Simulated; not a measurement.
**Tungsten, bcc under r²SCAN: convergence with the Gaussian smearing**

Aim: find which Gaussian smearing width is enough for energy and pressure. The geometry was relaxed under r²SCAN beforehand and stays fixed; 7 values are run, from 0.01 to 1.0 eV. Wanted are the values from which on the energy stays within 10 and 1 meV/atom, and the pressure within 0.5 GPa, of the narrowest run. Within the series other settings stay, but some runs also write fields, which adds to their time. Spin polarisation is left out.

Computed with an electronic-structure code (DFT r²SCAN, plane waves with PAW, scalar-relativistic, unless a step says otherwise).

## 1. Starting point

Symmetry: Im-3m, No. 229, cubic system. The conventional cell has a = 3.170 Å, b = 3.170 Å, c = 3.170 Å, α = 90.00°, β = 90.00°, γ = 90.00°. Around W (site symmetry m-3m) lie 8 W at 2.74 Å.

As a file:

```
W
1.0
    -1.58480    1.58480    1.58480
     1.58480   -1.58480    1.58480
     1.58480    1.58480   -1.58480
W
1
Direct
  0.00000 0.00000 0.00000
```

## 2. Width 0.01 eV

The run at 0.01 eV.

Input file input.yaml:

```yaml
crystal:
  lattice:
    - [-1.5848038465, 1.5848038465, 1.5848038465]
    - [1.5848038465, -1.5848038465, 1.5848038465]
    - [1.5848038465, 1.5848038465, -1.5848038465]
  atoms:
    - { symbol: W, position: [0.0, 0.0, 0.0] }
hamiltonian:
  xc: r2scan
  pseudopotentials:
    kind: paw
    paw:
      W: "pseudopotentials/W.paw"
basis:
  ecutwfc: 500
  fft_grid_basis: typed
kpoints:
  mp_grid: { grid: [14, 14, 14], shift: [0, 0, 0] }
magnetization:
  spin_polarized: false
scf:
  occupations: { method: gaussian, width: 0.01 }
  lower_state_search: "off"
output:
  stress: true
```

The run is started by

```bash
> dft run input.yaml --threads 2 --pin off --max-ram 5120MiB --backend cpu --events-out ev --progress --plain --runs-dir out
```

## 3. Width 0.03 eV

The run at 0.03 eV.

Edit input.yaml of step 2 so:

```diff
@@ -21,3 +21,3 @@
 scf:
-  occupations: { method: gaussian, width: 0.01 }
+  occupations: { method: gaussian, width: 0.03 }
   lower_state_search: "off"
```

## 4. Width 0.1 eV

The run at 0.1 eV.

Edit input.yaml of step 3 so:

```diff
@@ -21,3 +21,3 @@
 scf:
-  occupations: { method: gaussian, width: 0.03 }
+  occupations: { method: gaussian, width: 0.1 }
   lower_state_search: "off"
@@ -25 +25,5 @@
   stress: true
+  write_density: true
+  write_potential: true
+  elf: true
+  volumetric_format: npy
```

## 5. Width 0.2 eV

The run at 0.2 eV.

Edit input.yaml of step 4 so:

```diff
@@ -21,3 +21,3 @@
 scf:
-  occupations: { method: gaussian, width: 0.1 }
+  occupations: { method: gaussian, width: 0.2 }
   lower_state_search: "off"
```

## 6. Width 0.3 eV

The run at 0.3 eV.

Edit input.yaml of step 5 so:

```diff
@@ -21,3 +21,3 @@
 scf:
-  occupations: { method: gaussian, width: 0.2 }
+  occupations: { method: gaussian, width: 0.3 }
   lower_state_search: "off"
@@ -25,5 +25 @@
   stress: true
-  write_density: true
-  write_potential: true
-  elf: true
-  volumetric_format: npy
```

## 7. Width 0.6 eV

The run at 0.6 eV.

Edit input.yaml of step 6 so:

```diff
@@ -21,3 +21,3 @@
 scf:
-  occupations: { method: gaussian, width: 0.3 }
+  occupations: { method: gaussian, width: 0.6 }
   lower_state_search: "off"
```

## 8. Width 1.0 eV

The run at 1.0 eV.

Edit input.yaml of step 7 so:

```diff
@@ -21,3 +21,3 @@
 scf:
-  occupations: { method: gaussian, width: 0.6 }
+  occupations: { method: gaussian, width: 1.0 }
   lower_state_search: "off"
```

(Steps that only read results are left out.)

Q: Predict the outcome of this session.

The runs gave:

| quantity | value |
| --- | --- |
| E(σ → 0) stays within 10 meV/atom of 0.01 eV | up to 1.0 eV |
| E(σ → 0) stays within 1 meV/atom | up to 0.2 eV |
| pressure stays within 0.5 GPa | up to 1.0 eV |
| pressure at 0.01 eV | 0.17 GPa |
| energy of a separate run on a finer mesh (23×23×23) | -9.7 meV/atom from 0.01 eV |

In words: At 1.0 eV the energy differs by +4.8 meV/atom and the pressure by +0.2 GPa. Over the range F shifts by -118.7 meV/atom, while E(σ → 0) shifts by +4.8. In theory F falls as the square of the width under this scheme, but here the ratio is not steady: the mesh at narrow widths, or a density of states that varies over the wide ones, can both cause that. The mesh (14×14×14) is fixed, so the narrowest widths carry a k-point error of their own. The yardstick itself is unsettled by 9.7 meV/atom against the finer mesh, so the thresholds above hold only within this series, and wider smearing, which averages over more states, can land nearer the fine-mesh value than the narrowest does.

**Sources of the measured values.**

α-Tungsten is a body-centred cubic metal (Im-3m) whose partly filled 5d band binds it strongly, making it stiff and slow to expand on heating.

Synchrotron diffraction with Rietveld refinement gives a = 3.16047 ± 0.00006 Å for as-printed pure tungsten and 3.16162 ± 0.00004 Å for the tungsten matrix of an as-printed alloy with 0.5 ZrC, which has the larger microstrain [1]. Both lie 0.1–0.2 % below the usual room-temperature constant, far outside the fit errors. Thermal and zero-point expansion together make the room-temperature constant roughly 0.005 Å larger than a static one, so this offset matters in a comparison.

In a 20 nm film between HfO₂ layers on sapphire, the (110) spacing was 0.2252 nm at 1520 °C and 0.2239 nm after cooling to room temperature, with almost all the stress released [6]. Before that relaxation, the same kind of film expanded by 4 × 10⁻⁶ K⁻¹ up to 200 °C, which the source finds in good agreement with bulk tungsten [6]. Substrate curvature gives a mean of 5.1 × 10⁻⁶ K⁻¹ for a nanocrystalline film on silicon, in a study that finds expansion to depend on nanostructure [7]. The two coefficients also differ in direction, out of plane for the first and in plane for the second, and in temperature range.

Surface Brillouin spectroscopy on bulk polycrystalline tungsten, analysed as isotropic, gives E = 387 ± 17 GPa, G = 152.5 ± 4.5 GPa, K = 307 ± 16 GPa and a Poisson ratio of 0.288 ± 0.001, with K bounded above by the literature value [3]. An earlier static compression to 200 GPa, quoted in [2], also gives 307 GPa, with a pressure derivative of 4.53. Because of the bound, the match in K is weak confirmation. A sputtered layer squeezed between diamond micro-anvils reached a = 2.6659 ± 0.0015 Å, from which two equations of state give 423–516 GPa [2]. That point therefore cannot test an equation of state independently.

Hard X-ray photoemission at 5.93 keV on an argon-sputtered polycrystalline foil places the core levels, each to ± 0.05 eV, at 31.3 and 33.5 eV (4f₇/₂, 4f₅/₂), 36.9 and 47.6 eV (5p₃/₂, 5p₁/₂), 75.2 eV (5s), 243.4 and 255.9 eV (4d₅/₂, 4d₃/₂), 1806.3 and 1868.4 eV (3d₅/₂, 3d₃/₂), 2277.5 and 2571.3 eV (3p₃/₂, 3p₁/₂) and 2817.3 eV (3s) [4]. Soft X-ray positions differ by up to 0.3 eV, and the 3p and 3s lines are more than 10 eV wide [4]. An earlier Au Mα measurement, quoted in [4], put 3d₅/₂ at 1807.6 eV. These energies include relaxation around the core hole; semi-local Kohn–Sham eigenvalues lie shallower.

With the metal's L₃ edge set at 10206 eV, the 2p₃/₂ → 5d resonance of a metal disc peaks at 10208 eV, and an emission feature near −35 eV relative to the Fermi energy is assigned to the 4f orbitals alongside a calculated density of states [5]. The photoemission 4f energies are the sharper reference.

Sources

[1] "Alloying Effects on the Microstructure and Properties of Laser Additively Manufactured Tungsten Materials" (2023, arXiv:2311.02034)
[2] "Rapid Growth of Nanocrystalline Diamond on Single Crystal Diamond for Studies on Materials under Extreme Conditions" (2018, doi:10.1038/s41598-018-19915-9)
[3] "Amorphous, ultra-nano- and nano-crystalline tungsten-based coatings grown by Pulsed Laser Deposition: mechanical characterization by Surface Brillouin Spectroscopy" (2017, arXiv:1710.07581)
[4] "Lifetime effects and satellites in the photoelectron spectrum of tungsten metal" (2021, arXiv:2109.04761)
[5] "Comparative study of the around-Fermi electronic structure of 5d metals and metal-oxides by means of high-resolution X-ray emission and absorption spectroscopies" (2020, doi:10.1107/S1600577520003690)
[6] "Structural degradation of tungsten sandwiched in hafnia layers determined by in-situ XRD up to 1520 °C" (2021, doi:10.1038/s41598-021-82821-0)
[7] "Coefficient of thermal expansion of nanostructured tungsten based coatings assessed by thermally induced substrate curvature method" (2017, arXiv:1710.08183)

Timing: 8 timed runs behind this took 0.98 to 3.2 s of wall time each (median 1.2 s), on 2 threads of Intel Xeon 6975P-C (Granite Rapids). The hosts were shared with other jobs. The program was a development build.
